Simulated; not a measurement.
SiTe2:

```
Te Si
1.0
     3.80047    0.00000    0.00000
    -1.90024    3.29130    0.00000
     0.00000    0.00000    7.07909
Te Si
2 1
Direct
  0.66667 0.33333 0.22659
  0.33333 0.66667 0.77341
  0.00000 0.00000 0.00000
```

The cell comes from a database or a generator and needn't be the stable form of this composition.

A run of the program on this cell left the log below. Logs are shortened: lines on timing, memory, paths and dates and some standing lists are left out, and cuts for length are marked.

```text
Warning: RAYON_NUM_THREADS=2 ignored (pool sized by the plan → 2); use --threads N
Engine: dft, x86_64-unknown-linux-gnu
Pseudopotentials: kind: paw
Pseudopotential: Te, paw, valence charge 16, recommended cutoff 420 eV (normal), Te.paw
Pseudopotential: Si, paw, valence charge 4, recommended cutoff 420 eV (normal), Si.paw
Functional definition: PBEsol
  exchange = pbesol_x
  correlation = pbesol_c
Crystal: 3 atoms, lattice volume = 88.549 Å³
Basis set: ecut = 420 eV, 1739 PW (Γ), exchange–correlation on 54×54×96 points (8 copies of the dense FFT grid, shifted against one another)
Bands: 22, of which v1, the nominal top of the filled ones, is band 18 counted from 1 (17 counted from 0)
Symmetry: 12 space group operations
k-points: 78 of 256 (irreducible under 2 space group operations, time reversal used)
Non-local potential: Te, projectors of the file, l = 0: 2, l = 1: 2, l = 2: 2, l = 3: 2
Non-local potential: Si, projectors of the file, l = 0: 2, l = 1: 2, l = 2: 2
PAW form: soft (Blöchl's): semilocal exchange-correlation on the pseudo side does not see the compensation charge
PAW frozen core: Te, regenerated for the run's functional, and the local potential with it (the file was generated under x = pbe(κ = 0.804, μ = 0.2195149727645171), c = pbe(β = 0.06672455060314922))
PAW frozen core: Si, regenerated for the run's functional, and the local potential with it (the file was generated under x = pbe(κ = 0.804, μ = 0.2195149727645171), c = pbe(β = 0.06672455060314922))
PAW one-centre angular grid: Te, 590 points (default); XC on 64 Gauss nodes
PAW one-centre angular grid: Si, 110 points (default); XC on 64 Gauss nodes
Initial density: superposition of atomic densities (neutral atoms: chi_scale 0, normalization atom), corrected by the library's trained network
Initial wavefunctions: pseudopotential atomic-orbital guess
Functional: x = pbesol(κ = 0.804, μ = 0.12345679012345678), c = pbesol(β = 0.046)
SCF iter   1: F=—  HF=-14424.465525 eV  |F-HF|=—  |Δ(HF+E_count)|=         —  Δρ=2.57e-3  dr2=7.52e-3  ethr=1.77e-3  ⟨swp⟩=6.8  Hψ=8903  notcnv=0
preconditioner: auto → LDOS  [metal: Δε(μ)=0.024 eV  Ē_g=8.426 eV  σ=0.050 eV  W_gap=0.12  n_scr=22 (ndim 8)  ℏωp=15.8 eV  f_vac=0.057  D(μ)=1.42/eV (n_scr^D=2)  β→1.0]
[... 11 lines left out ...]
SCF converged after 9 iterations
Free energy (F): -14424.463218 eV
Harris-Foulkes:  -14424.463218 eV  (|F-HF|=3.64e-12)
Internal energy: -14424.451898 eV  (E = F + TS)
E sigma→0 (E₀):  -14424.457558 eV
Entropy (-TS):   -0.011320 eV (-3.773 meV/atom)
Fermi energy:    7.646219 eV
--- Per-component energies (eV) ---
  E_band       = -539.696719
  E_kinetic    = 402.297220
  E_local      = -2898.867166  (includes V_loc(G=0)·N_el)
  E_nonlocal   = -591.041170
  E_hartree    = 1783.065745
  E_xc         = -301.534921
  E_vxc        = -255.333839  (∫ρ·V_xc dr)
  E_paw        = -9668.049603  (= ΣΔE_a)
  E_vpaw       = -762.882874  (= ΣTr[D̂ρ^β])
  E_aug_tail   = -0.000401  (compensation charges beyond the density's cutoff)
  E_ewald      = -3151.102793
  E_core_change = 0.781191  (= ΣΔE_core)
  E_smearing   = -0.011320  (= −TS)
  E_closure    = -0.000000  (closes the sum)
  Σ components = -14424.463218   (vs F -14424.463218, Δ=0.00e0)
--- Band table (eV; the first three rows and the last of 78) ---
  k-point 0: bands = ["-28.9308", "-28.9308", "-28.9304", "-28.9304", "-28.8834", "-28.8834", "-28.8807", "-28.8807", "-28.8688", "-28.8672", "-5.7888", "-3.8339", "1.2629", "6.6872", "7.0196", "7.0196", "7.5620", "7.5620", "8.5555", "10.7104", "10.9522", "10.9522"]
  k-point 1: bands = ["-28.9308", "-28.9308", "-28.9304", "-28.9304", "-28.8833", "-28.8833", "-28.8808", "-28.8808", "-28.8687", "-28.8673", "-5.7582", "-3.9228", "1.5672", "5.8287", "7.0103", "7.0103", "7.5879", "7.5879", "9.0506", "10.6158", "10.8869", "10.8869"]
  k-point 2: bands = ["-28.9308", "-28.9308", "-28.9304", "-28.9304", "-28.8832", "-28.8832", "-28.8809", "-28.8809", "-28.8685", "-28.8675", "-5.7255", "-4.0108", "1.9394", "5.1074", "7.0017", "7.0017", "7.6135", "7.6135", "9.3371", "10.5413", "10.8232", "10.8232"]
  k-point 77: bands = ["-28.9288", "-28.9283", "-28.9244", "-28.9244", "-28.8861", "-28.8850", "-28.8836", "-28.8818", "-28.8637", "-28.8633", "-3.7263", "-2.9243", "0.1171", "2.6797", "3.6080", "4.2970", "5.9982", "6.7835", "8.9676", "10.4279", "12.0152", "12.1389"]
--- Phonons (Γ-DFPT): 4 representative perturbations + reference, on 78 of 256 k-points (Σ response iterations 13) ---
  k mesh reduced under 2 symmetry operations, with k and −k counted as one. Each operation leaves every solved perturbation unchanged. A smaller set is not used because it would not reduce the number of displacements times k-points to solve
  ASR residual: 6.997e-5 → 0.000e0 eV/Å²; symmetrization residual: 9.649e-6 eV/Å²
  ASR residual per site (eV/Å²): 5.13e-5 5.13e-5 7.00e-5
  Γ frequencies (cm⁻¹): 0.00 0.00 0.00 85.40 85.40 144.91 202.81 202.81 300.11
  non-analytic LO–TO correction: not included (Born effective charges unavailable; polar crystals: no LO–TO splitting at Γ)
```

Q: What input gives this log?

A: Phonons with PBEsol, no spin polarisation. The files as run (others can give the same):

input.yaml
```yaml
crystal:
  lattice:
    - [3.8004703723, 0.0, 0.0]
    - [-1.9002351861, 3.2913038887, 0.0]
    - [0.0, 0.0, 7.0790864]
  atoms:
    - { symbol: Te, position: [0.6666666667, 0.3333333333, 0.2265916] }
    - { symbol: Te, position: [0.3333333333, 0.6666666667, 0.7734084] }
    - { symbol: Si, position: [0.0, 0.0, 0.0] }
hamiltonian:
  xc: pbesol
  pseudopotentials: { kind: paw }
kpoints:
  mp_grid: { grid: [8, 8, 4] }
scf:
  occupations: { method: fermi_dirac, width: 0.05 }
phonons:
  method: dfpt
```

Potentials or basis: built-in PAW.
Run with:
```console
$ dft run input.yaml --threads 2 --pin off --max-ram 5632MiB --backend cpu --events-out ev --progress --plain --runs-dir out
```

Caveat: the PAW data sets come from PBE, with cores solved anew for the run's functional, which leaves a small shift of forces and pressure.

Time and hardware: the PBEsol phonon run behind this took 32 s of wall time on 2 threads of AMD EPYC 7R43 (Zen 3), with a peak memory of 0.85 GiB. The host was shared, and the program was a development build.
